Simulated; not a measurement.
# LiC, space group Immm: a phonon calculation by linear response

Run with the DFT code, driven from Python.

The script reads `POSCAR_lic`:
```text
LiC
1.0
  -1.82600000    2.41560000    2.71720000
   1.82600000   -2.41560000    2.71720000
   1.82600000    2.41560000   -2.71720000
Li C
2 2
Direct
   0.73600000    0.23600000    0.50000000
   0.26400000    0.76400000    0.50000000
   0.12690000    0.00000000    0.12690000
   0.87310000    0.00000000    0.87310000
```

The script, `dfpt.py`:
```python
"""Zone-centre and zone-boundary phonons of LiC by linear response."""

from dataclasses import dataclass
from pathlib import Path

import dft as az
from ase.io import read
import numpy as np


@dataclass
class Options:
    occupations: str = "gaussian"
    sigma: float = 0.15
    cutoff_ev: int = 510
    kmesh: tuple[int, ...] = (10, 10, 10)


opts = Options()


def main() -> None:
    atoms = read("POSCAR_lic", format="vasp")
    crystal = az.Crystal.from_ase(atoms)

    calculation = (
        crystal.calculation()
        .pseudopotentials("paw")
        .occupations(opts.occupations, width=opts.sigma)  # smearing steadies the SCF of a metal
        .functional(az.Functional.LDA)
        .basis(opts.cutoff_ev)
        .kpoints(*opts.kmesh)
        .phonons("dfpt", points=[(0, 0, 0), (0.5, 0, 0), (0.5, 0, 0.5)])
    )
    result = calculation.run(threads=1, backend="cpu", runs_dir="runs")
    ph = result.phonons

    for q in ph.qpoints:
        thz = np.asarray(q.omega_inv_cm) / 33.35641
        print("q = ({:.2f}, {:.2f}, {:.2f})".format(*q.q_frac), np.round(thz, 2) + 0.0, "THz")


if __name__ == "__main__":
    main()
```

Output of `python dfpt.py`:
```text
RunWarning: eigensolver did not converge (k=10): 1 band(s) unlocked after 20 sweeps at ethr=1.00e-12 eV (lowest unlocked band 10, counted from 0; max residual 1.73e-5 eV among the unlocked bands, 1.73e-5 eV over every band); it also stands for any lines of [...]
q = (0.00, 0.00, 0.00) [-2.76  0.    0.    0.    4.65  8.35  9.64  9.66 11.52 11.68 12.82 61.36] THz
q = (0.50, 0.00, 0.00) [-4.63 -2.4   4.69  6.02  8.48  9.14  9.22 10.04 10.85 12.29 13.1  61.38] THz
q = (0.50, 0.00, 0.50) [-5.51  4.02  4.62  5.12  7.77  9.82 10.02 10.66 10.78 11.96 12.21 61.39] THz
```
(Warnings from the package without file and line, shortened.)

Reading the output:
- The cell isn't relaxed first, so the values belong to this volume.
- A negative frequency stands for an imaginary mode.
- The starting cell is as deposited in a crystallographic database; the results hold for this polymorph, which needn't be the stable one.
- The structure is taken as given; imaginary modes can come from an unrelaxed or unstable start. 
- Timing: 4 min on 1 thread of Arm Neoverse V1 (shared host), peak memory 1 GiB.
